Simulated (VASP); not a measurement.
# NiH (Fm-3m) in VASP: further runs

Runs on NiH. Level: PBE. Tasks: single point.

Everything below comes from runs of VASP 6.6.1. Logs are shortened: lines on timing, memory, paths and dates and some standing lists are left out, and cuts for length are marked.

### 1 The structure

Symmetry: Fm-3m, No. 225, cubic system. Conventional cell: a = 3.677 Å, b = 3.677 Å, c = 3.677 Å, α = 90.00°, β = 90.00°, γ = 90.00°. Ni (site symmetry m-3m) has 6 H at 1.84 Å as nearest neighbours. Around H (site symmetry m-3m) lie 6 Ni at 1.84 Å.

The cell comes from a database or a generator and needn't be the stable form of this composition.

### 2 Single point, PBE, collinear spin, typed start (volume scaled by 1.04)

Input file INCAR:

```
ALGO = Normal ; EDIFF = 1E-6
ENCUT = 520 ; GGA = PE
ISIF = 2 ; ISMEAR = -1
ISPIN = 2 ; LASPH = True
LCHARG = False ; LMAXMIX = 4
LORBIT = 11 ; LREAL = False
LWAVE = False ; MAGMOM = 1 0
NBANDS = 16 ; NELM = 150
PREC = Accurate ; SIGMA = 0.05
```

Input file KPOINTS:

```
k-points
0
Gamma
  12 12 12
```

Input file POSCAR:

```
NiH
1.0
    0.0000000000      1.8628670631      1.8628670631
    1.8628670631      0.0000000000      1.8628670631
    1.8628670631      1.8628670631      0.0000000000
Ni H
1 1
Direct
    0.0000000000      0.0000000000      0.0000000000
    0.5000000000      0.5000000000      0.5000000000
```

Potentials or basis: VASP PAW PBE potentials, release 64 (Ni, H).

The run is started by

```sh
$ cat potpaw_PBE.64/Ni/POTCAR potpaw_PBE.64/H/POTCAR > POTCAR
$ mpirun -np 1 vasp_std > vasp.out
```

OUTCAR:

```text
EDIFF = 1E-6
   ENCUT = 520
   GGA = PE
   ISIF = 2
   ISMEAR = -1
   ISPIN = 2
   LASPH = True
   LORBIT = 11
   LREAL = False
   NELM = 150
   PREC = Accurate

 ion  position               nearest neighbor table
   1  0.000  0.000  0.000-   2 1.86   2 1.86   2 1.86   2 1.86   2 1.86   2 1.86
   2  0.500  0.500  0.500-   1 1.86   1 1.86   1 1.86   1 1.86   1 1.86   1 1.86

  LATTYP: Found a face centered cubic cell.
 ALAT       =     3.7257341262

  Lattice vectors:

 A1 = (   0.0000000000,   1.8628670631,   1.8628670631)
 A2 = (   1.8628670631,   0.0000000000,   1.8628670631)
 A3 = (   1.8628670631,   1.8628670631,   0.0000000000)

Analysis of symmetry for initial positions (statically):
=====================================================================
 Subroutine PRICEL returns:
 Original cell was already a primitive cell.

 Routine SETGRP: Setting up the symmetry group for a
 face centered cubic supercell.

 Subroutine GETGRP returns: Found 48 space group operations
 (whereof 48 operations were pure point group operations)
 out of a pool of 48 trial point group operations.

The static configuration has the point symmetry O_h .

Analysis of symmetry for dynamics (positions and initial velocities):
=====================================================================
 Subroutine PRICEL returns:
 Original cell was already a primitive cell.

 Routine SETGRP: Setting up the symmetry group for a
 face centered cubic supercell.

 Subroutine GETGRP returns: Found 48 space group operations
 (whereof 48 operations were pure point group operations)
 out of a pool of 48 trial point group operations.

The dynamic configuration has the point symmetry O_h .

Analysis of structural, dynamic, and magnetic symmetry:
=====================================================================
 Subroutine PRICEL returns:
 Original cell was already a primitive cell.

 Routine SETGRP: Setting up the symmetry group for a
 face centered cubic supercell.

 Subroutine GETGRP returns: Found 48 space group operations
 (whereof 48 operations were pure point group operations)
 out of a pool of 48 trial point group operations.

The overall configuration has the point symmetry O_h .

 Subroutine INISYM returns: Found 48 space group operations
 (whereof 48 operations are pure point group operations),
 and found     1 'primitive' translations

----------------------------------------------------------------------------------------

                                     Primitive cell

  volume of cell :      12.9293

  direct lattice vectors                    reciprocal lattice vectors
     0.000000000  1.862867063  1.862867063    -0.268403479  0.268403479  0.268403479
     1.862867063  0.000000000  1.862867063     0.268403479 -0.268403479  0.268403479
     1.862867063  1.862867063  0.000000000     0.268403479  0.268403479 -0.268403479

  length of vectors
     2.634491866  2.634491866  2.634491866     0.464888462  0.464888462  0.464888462

  position of ions in fractional coordinates (direct lattice)
     0.000000000  0.000000000  0.000000000
     0.500000000  0.500000000  0.500000000

  ion indices of the primitive-cell ions
   primitive index   ion index
                 1           1
                 2           2

----------------------------------------------------------------------------------------

 KPOINTS: k-points

Automatic generation of k-mesh.
 Grid dimensions read from file:
 generate k-points for:   12   12   12

 Generating k-lattice:

  Cartesian coordinates                     Fractional coordinates (reciprocal lattice)
    -0.022366957  0.022366957  0.022366957     0.083333333  0.000000000  0.000000000
     0.022366957 -0.022366957  0.022366957     0.000000000  0.083333333  0.000000000
     0.022366957  0.022366957 -0.022366957     0.000000000  0.000000000  0.083333333

  Length of vectors
     0.038740705  0.038740705  0.038740705

  Shift w.r.t. Gamma in fractional coordinates (k-lattice)
     0.000000000  0.000000000  0.000000000

 Subroutine IBZKPT returns following result:
 ===========================================

 Found     72 irreducible k-points:

 Following reciprocal coordinates:
            Coordinates               Weight
  0.000000  0.000000  0.000000      1.000000
  0.083333  0.000000  0.000000      8.000000
  0.166667  0.000000  0.000000      8.000000
  0.250000  0.000000  0.000000      8.000000
  0.333333  0.000000  0.000000      8.000000
  0.416667  0.000000  0.000000      8.000000
[... 16 lines left out ...]
  0.500000  0.166667  0.000000     24.000000
 -0.416667  0.166667  0.000000     24.000000
 [... further k-points ...]
   k-points           NKPTS =     72   k-points in BZ     NKDIM =     72   number of bands    NBANDS=     16
   number of dos      NEDOS =    301   number of ions     NIONS =      2
   total plane-waves  NPLWV =   8000
   dimension x,y,z NGX =    20 NGY =   20 NGZ =   20
   dimension x,y,z NGXF=    40 NGYF=   40 NGZF=   40
   ions per type =               1   1
   NGX,Y,Z   is equivalent  to a cutoff of  12.62, 12.62, 12.62 a.u.
   NGXF,Y,Z  is equivalent  to a cutoff of  25.24, 25.24, 25.24 a.u.
 SYSTEM =  unknown system
   PREC   = accura    normal or accurate (medium, high low for compatibility)
   ISTART =      0    job   : 0-new  1-cont  2-samecut
   ICHARG =      2    charge: 1-file 2-atom 10-const
   ISPIN  =      2    spin polarized calculation?
   LNONCOLLINEAR =      F non collinear calculations
   LSORBIT =      F    spin-orbit coupling
   LASPH  =      T    aspherical Exc in radial PAW
   ENCUT  =  520.0 eV  38.22 Ry    6.18 a.u.   4.90  4.90  4.90*2*pi/ulx,y,z
   NELM   =    150;   NELMIN=  2; NELMDL= -5     # of ELM steps
   EDIFF  = 0.1E-05   stopping-criterion for ELM
   LREAL  =      F    real-space projection
   EDIFFG = 0.1E-04   stopping-criterion for IOM
   NSW    =      0    number of steps for IOM
   IBRION =     -1    ionic relax: 0-MD 1-quasi-New 2-CG
   NFREE  =      0    steps in history (QN), initial steepest desc. (CG)
   ISIF   =      2    stress and relaxation
   ISYM   =      2    0-nonsym 1-usesym 2-fastsym
   POTIM  = 0.5000    time-step for ionic-motion
   TEBEG  =    0.0;   TEEND  =   0.0 temperature during run
   PSTRESS=    0.0 pullay stress
   NELECT =      11.0000    total number of electrons
   NUPDOWN=      -1.0000    fix difference up-down
   EMIN   =  10.00;   EMAX   =-10.00  energy-range for DOS
   EFERMI =   0.00;   METHOD = LEGACY
   ISMEAR =    -1;   SIGMA  =   0.05  broadening in eV -4-tet -1-fermi 0-gaus
   EFERMI_NEDOS =   21; number of points for ismear=-14 and -15
   IALGO  =     38    algorithm
   IMIX   =      4    mixing-type and parameters
     AMIX     =   0.40;   BMIX     =  1.00
     AMIX_MAG =   1.60;   BMIX_MAG =  1.00
  volume/ion in A,a.u.               =       6.46        43.63
  Fermi-wavevector in a.u.,A,eV,Ry     =   1.551245  2.931429 32.740550  2.406363
  Thomas-Fermi vector in A             =   2.655793
   LORBIT       =     11    0 simple, 1 ext, 2 COOP (PROOUT), +10 PAW based schemes
   GGA     = PE    functional components
   LHFCALC =     F    Hartree Fock is set to
   AEXX    =    0.0000 exact exchange contribution
   IVDW    =     0    specifies the selected vdW correction
   LEPSILON=     F    determine dielectric tensor
   LRPA    =     F    only Hartree local field effects (RPA)
 spin polarized calculation
  energy-cutoff  :      520.00
  volume of cell :       12.93
 maximum number of plane-waves:       360
   NGX =  9   NGY =  9   NGZ =  9

 number of electron      11.0000008 magnetization       0.0002188

 number of electron      11.0000008 magnetization      -0.0006755

 Free energy of the ion-electron system (eV)
  ---------------------------------------------------
  ext. energy  EPLUGINS =         0.00000000
  ---------------------------------------------------
  free energy    TOTEN  =        -8.94735919 eV

  energy without entropy =       -8.94054615  energy(sigma->0) =       -8.94395267

 E-fermi :   9.0324     XC(G=0): -13.0996

 val. band max:        8.9592001582   @ k =  -0.3333   0.1667   0.0000
 cond. band min:       9.0828137787   @ k =  -0.2500   0.2500   0.0833
 fundamental gap:      0.1236136206
 Fermi energy:         9.0323710969

 spin component 1

 k-point     1 :       0.0000    0.0000    0.0000
  band No.  band energies     occupation
      1      -3.1465      1.00000
      2       7.0463      1.00000
      3       7.0464      1.00000
      4       7.0464      1.00000
      5       7.8548      1.00000
      6       7.8548      1.00000
[... 8 lines left out ...]
     15      42.7084      0.00000
     16      42.7084      0.00000
[... 419 lines left out ...]
 k-point    24 :      -0.4167    0.1667    0.0000
  band No.  band energies     occupation
      1       2.4899      1.00000
      2       4.9157      1.00000
      3       6.7323      1.00000
      4       7.1250      1.00000
      5       8.4374      0.99999
      6       9.1110      0.17182
[... 8 lines left out ...]
     15      45.2899      0.00000
     16      45.8404      0.00000

 [... further k-points ...]

 spin component 2

 k-point     1 :       0.0000    0.0000    0.0000
  band No.  band energies     occupation
      1      -3.1466      1.00000
      2       7.0459      1.00000
      3       7.0459      1.00000
      4       7.0459      1.00000
      5       7.8543      1.00000
      6       7.8543      1.00000
[... 8 lines left out ...]
     15      42.7084      0.00000
     16      42.7084      0.00000
[... 419 lines left out ...]
 k-point    24 :      -0.4167    0.1667    0.0000
  band No.  band energies     occupation
      1       2.4897      1.00000
      2       4.9155      1.00000
      3       6.7319      1.00000
      4       7.1246      1.00000
      5       8.4368      0.99999
      6       9.1105      0.17323
[... 8 lines left out ...]
     15      45.2898      0.00000
     16      45.8403      0.00000

 [... further k-points ...]

------------------------ aborting loop because EDIFF is reached ----------------------------------------

  FORCE on cell =-STRESS in cart. coord.  units (eV):
  Direction    XX          YY          ZZ          XY          YZ          ZX
  --------------------------------------------------------------------------------------
  -------------------------------------------------------------------------------------
  Total       -0.0406452     -0.0406452     -0.0406452      0.0000000      0.0000000      0.0000000
  in kB       -5.0366827     -5.0366827     -5.0366827      0.0000000      0.0000000      0.0000000
  external PRESSURE =      -5.0366827 kB  Pullay stress =       0.0000000 kB

 VOLUME and BASIS-vectors are now :
 -----------------------------------------------------------------------------
  energy-cutoff  :      520.00
  volume of cell :       12.93
      direct lattice vectors                 reciprocal lattice vectors
     0.000000000  1.862867063  1.862867063    -0.268403479  0.268403479  0.268403479
     1.862867063  0.000000000  1.862867063     0.268403479 -0.268403479  0.268403479
     1.862867063  1.862867063  0.000000000     0.268403479  0.268403479 -0.268403479

 POSITION                                       TOTAL-FORCE (eV/Angst)
 -----------------------------------------------------------------------------------
      0.00000      0.00000      0.00000         0.000000      0.000000      0.000000
      1.86287      1.86287      1.86287         0.000000      0.000000      0.000000
 -----------------------------------------------------------------------------------
    total drift:                                0.000000     -0.000000     -0.000000

  FREE ENERGIE OF THE ION-ELECTRON SYSTEM (eV)
  ---------------------------------------------------
  free  energy   TOTEN  =        -8.9473591944 eV

  energy  without entropy=       -8.9405461511  energy(sigma->0) =       -8.94395267

 total charge

# of ion       s       p       d       tot
------------------------------------------
    1        0.396   0.502   8.484   9.383
    2        0.491   0.035   0.000   0.526
--------------------------------------------------
tot          0.887   0.537   8.484   9.908

 magnetization (x)

# of ion       s       p       d       tot
------------------------------------------
    1        0.000   0.000  -0.000  -0.000
    2       -0.000  -0.000   0.000  -0.000
--------------------------------------------------
tot         -0.000   0.000  -0.000  -0.000
```

Wall time 19 s (1 thread of Intel Xeon Platinum 8488C (Sapphire Rapids), shared host); peak memory 0.15 GiB.

Results:

```
Free energy                                           : -8.9474 eV
Pressure                                              : -0.5 GPa
Band gap on the k mesh                                : none (metal or under the smearing width)
Net moment                                            : 0.00 μB per cell
Valence electrons inside the program's atomic spheres : Ni 9.38; H 0.53
```

### 3 Single point, PBE, collinear spin, typed start

Input file INCAR:

```
PREC = Accurate ; ENCUT = 520
EDIFF = 1E-6 ; ISMEAR = -1
SIGMA = 0.05 ; LREAL = False
LASPH = True ; NELM = 150
ALGO = Normal ; ISIF = 2
LWAVE = False ; LCHARG = False
ISPIN = 2 ; MAGMOM = 1 0
LORBIT = 11 ; LMAXMIX = 4
GGA = PE ; NBANDS = 16
```

Input file KPOINTS:

```
Automatic mesh
0
Gamma
  12 12 12
```

Input file POSCAR:

```
NiH
1.0
    0.0000000000      1.8386712457      1.8386712457
    1.8386712457      0.0000000000      1.8386712457
    1.8386712457      1.8386712457      0.0000000000
Ni H
1 1
Direct
    0.0000000000      0.0000000000      0.0000000000
    0.5000000000      0.5000000000      0.5000000000
```

Potentials or basis: VASP PAW PBE potentials, release 64 (Ni, H).

The run is started by

```sh
$ cat potpaw_PBE.64/Ni/POTCAR potpaw_PBE.64/H/POTCAR > POTCAR
$ mpirun -np 1 vasp_std > vasp.out
```

Wall time 19 s (1 thread of Intel Xeon Platinum 8488C (Sapphire Rapids), shared host); peak memory 0.14 GiB.

The run converged. Its results:

* Free energy: -8.9361 eV
* Pressure: 7.9 GPa
* Band gap on the k mesh: none (metal or under the smearing width)
* Net moment: 0.00 μB per cell
* Valence electrons inside the program's atomic spheres: Ni 9.46; H 0.54

Levels at points of the mesh, in eV from the Fermi level:
Spin up:
| k point | band 4 | band 5 | band 6 | band 7 | band 8 | band 9 |
| --- | --- | --- | --- | --- | --- | --- |
| (0.00, 0.00, 0.00) | -2.11 | -1.25 | -1.25 | 14.88 | 21.25 | 21.34 |
| (0.50, 0.00, 0.00) | -2.35 | -0.52 | -0.52 | 3.81 | 12.80 | 20.88 |
| (0.50, 0.50, 0.00) | -0.30 | -0.30 | 0.36 | 3.74 | 11.01 | 11.01 |
Spin down:
| k point | band 2 | band 3 | band 4 | band 5 | band 6 | band 7 | band 8 | band 9 | band 10 | band 11 |
| --- | --- | --- | --- | --- | --- | --- | --- | --- | --- | --- |
| (0.00, 0.00, 0.00) | -2.11 | -2.11 | -2.11 | -1.25 | -1.25 | 14.88 | 21.25 | 21.34 | 21.34 | 21.34 |
| (0.50, 0.00, 0.00) | -4.99 | -2.35 | -2.35 | -0.52 | -0.52 | 3.81 | 12.80 | 20.88 | 20.88 | 22.14 |
| (0.50, 0.50, 0.00) | -3.77 | -0.60 | -0.30 | -0.30 | 0.36 | 3.74 | 11.01 | 11.01 | 14.34 | 17.07 |
